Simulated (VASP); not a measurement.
## SbAs under changes of volume

One of the cells (25.102 Å³/atom); the others are scaled copies at fixed shape and fractional positions:

```
Sb As
1.0
     2.03129    1.17276    3.51244
    -2.03129    1.17276    3.51244
     0.00000   -2.34553    3.51244
Sb As
1 1
Direct
  0.76637 0.76637 0.76637
  0.23363 0.23363 0.23363
```

The cell is a database's computed one.

- Program: VASP 6.6.1
- Functional: PBEsol
- Potentials or basis: VASP PAW PBE potentials, release 64 (Sb, As)
- Cutoff: 520 eV
- k mesh: 8 × 8 × 8
- Occupations: fermi-dirac, width 0.05 eV
- Spin: no spin polarisation

```tsv
volume (Å³/atom)	energy over the lowest point (meV/atom)	pressure (GPa)	largest force (eV/Å)
24.098	9.21	3.1	0.224
24.600	?	?	?
25.102	0.00	-0.1	0.002
25.604	2.28	-1.4	0.097
26.106	8.52	-2.6	0.189
```

What does the run at 24.600 Å³/atom give?

Energy over the lowest point 2.14 meV/atom; pressure 1.4 GPa; largest force 0.109 eV/Å.

Worked out: A Birch-Murnaghan fit of order 2 (a polynomial in V^(-2/3)) to the other rows has its minimum at 25.09 Å³/atom with B0 = V·E''(V) = 71 GPa at fixed shape and positions, which overstates the stiffness. It gives 2.17 meV/atom at 24.600 Å³/atom, against the run's 2.14, and -dE/dV = 1.4 GPa, against 1.4.

Energies are extrapolated to zero smearing.

Caveats: the PAW data sets were made with another functional, which shifts forces and pressure a little.

Run times: 4 timed runs behind this (PBEsol equation of state; inputs of 2 atoms) took 17 to 18 s of wall time each, on one MPI rank of Intel Xeon Platinum 8259CL (Skylake/Cascade Lake). Launch command: `mpirun -np 1 vasp_std > vasp.out`. The hosts were shared with other jobs, which can slow a run.
